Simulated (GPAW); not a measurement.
Runs of GPAW 26.7.0 on AlN. The structure is hexagonal, space group P6_3mc (No. 186). Conventional cell: a = 3.113 Å, b = 3.113 Å, c = 4.981 Å, α = 90.00°, β = 90.00°, γ = 120.00°. Al (site symmetry 3m) is surrounded by 4 N at 1.89 Å. N (site symmetry 3m) has 4 Al at 1.89 Å as nearest neighbours. 

| task | level | potentials or basis | cell | k mesh | cutoff (eV) | smearing | response ecut | maxiter | response k mesh | response bands | kernels | mesh quality | gap on the mesh (eV) | pressure (GPa) | relaxed volume (Å³/atom) | largest force (eV/Å) |
| --- | --- | --- | --- | --- | --- | --- | --- | --- | --- | --- | --- | --- | --- | --- | --- | --- |
| dielectric tensor | LDA | the program's PAW data sets (release 1.2.1) made for this functional, pw | as given | 8 × 8 × 5 | 600 | fermi-dirac 0.001 eV | 80 eV | 150 | 17 × 17 × 10 | 48 | ["RPA", "ALDA_X", "LR0.1"] | not flagged | 4.25 | - | - | - |
| relaxation of cell and atoms | PBEsol+D3(BJ) | PAW data sets generated in the run's folder for this functional, pw | relaxed | 7 × 7 × 4 | 800 | fermi-dirac 0.05 eV | - | 150 | - | - | - | not flagged | (b) | 0.0 | 10.33 | 0.01 |
| single point | LDA | the program's PAW data sets (release 1.2.1) made for this functional, pw | as given | 8 × 8 × 5 | 600 | fermi-dirac 0.05 eV | - | 120 | - | - | - | not flagged | 4.25 | (a) | - | 0.12 |
| relaxation of cell and atoms | PBEsol+D4 | PAW data sets generated in the run's folder for this functional, pw | relaxed | 7 × 7 × 4 | 800 | fermi-dirac 0.05 eV | - | 150 | - | - | - | not flagged | 4.19 | 0.0 | 10.37 | 0.01 |
| relaxation of cell and atoms | PBEsol | PAW data sets generated in the run's folder for this functional, pw | relaxed | 7 × 7 × 4 | 800 | fermi-dirac 0.05 eV | - | 150 | - | - | - | not flagged | (c) | 0.0 | 10.50 | 0.01 |
| relaxation of cell and atoms | PBEsol | PAW data sets generated in the run's folder for this functional, pw | relaxed to 2 GPa | 7 × 7 × 4 | 800 | fermi-dirac 0.05 eV | - | 150 | - | - | - | not flagged | 4.17 | 2.0 | - | 0.01 |

Alike in all rows: no spin polarisation.

Q: Estimate the missing entries.

A: (a) -10.6; (b) 4.23; (c) 4.08.

Caveats: the real-space grid changes only in steps as the cell moves (some runs); the long-wavelength limit can be off by a per cent or two (some runs); an odd mesh through Γ misses points on the zone boundary, where band edges often lie (some runs); the cutoff is short for stress and forces, so pressures can be off by a GPa or more (some runs).

Timing: 6 timed runs behind this (inputs of 4 atoms) needed 9.4 s to 11 min of wall time each (median 58 s), on one thread of Arm Neoverse V2 or Intel Xeon 6975P-C (Granite Rapids). For example: LDA single point, 9.4 s; PBEsol+D3(BJ) cell relaxation, 50 s; PBEsol cell relaxation (2 runs), 49 to 67 s each; PBEsol+D4 cell relaxation, 1.7 min. This isn't a like-for-like benchmark. The hosts were shared, so the times are rough.
